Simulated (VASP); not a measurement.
Write the native input for VASP 6.6.1 that does the following.

```
Task                   : single point
Functional             : PBE
Potentials or basis    : VASP PAW PBE potentials, release 64 (Yb, H)
Cutoff                 : 520 eV
k mesh                 : 6 × 6 × 6
Occupations            : gaussian, width 0.1 eV
Spin                   : no spin polarisation
Dipole correction      : no
Further INCAR settings : ALGO = Fast; EDIFF = 1e-06; NBANDS = 22
```

The structure of YbH3 lies in POSCAR:

```
YbH3
1.0
    0.0000000000      2.5407171146      2.5407171146
    2.5407171146      0.0000000000      2.5407171146
    2.5407171146      2.5407171146      0.0000000000
Yb H
1 3
Direct
    0.0000000000      0.0000000000      0.0000000000
    0.7500000000      0.7500000000      0.7500000000
    0.2500000000      0.2500000000      0.2500000000
    0.5000000000      0.5000000000      0.5000000000
```

The cell comes from a database or a generator and needn't be the stable form of this composition.

The input as run:

INCAR

```
ALGO     = Fast           # electronic algorithm
EDIFF    = 1E-6           # SCF threshold, eV
ENCUT    = 520            # plane-wave cutoff, eV
GGA      = PE             # functional
ISIF     = 2              # what is computed and relaxed
ISMEAR   = 0              # smearing method
LASPH    = True           # aspherical terms in the spheres
LCHARG   = False          # write CHGCAR
LREAL    = False          # projectors in reciprocal space
LWAVE    = False          # write WAVECAR
NBANDS   = 22             # bands
NELM     = 60             # most SCF steps
PREC     = Accurate       # precision mode
SIGMA    = 0.1            # smearing width, eV
```

KPOINTS

```
k-points
0
Gamma
  6 6 6
```

Potentials or basis: VASP PAW PBE potentials, release 64 (Yb, H).

Launch:

```console
$ cat potpaw_PBE.64/Yb/POTCAR potpaw_PBE.64/H/POTCAR > POTCAR
$ mpirun -np 1 vasp_std > vasp.out
```

It gave:

The pressure is 0.1 GPa and the band gap on the k mesh is none (metal or under the smearing width).

Caveat: without U or exact exchange the f levels are misplaced, which can close gaps and shift moments and volumes.

Run time: 59 s on 1 thread of AMD EPYC 7R43 64-Core Processor (Zen 3) (shared host), peak memory 0.13 GiB.
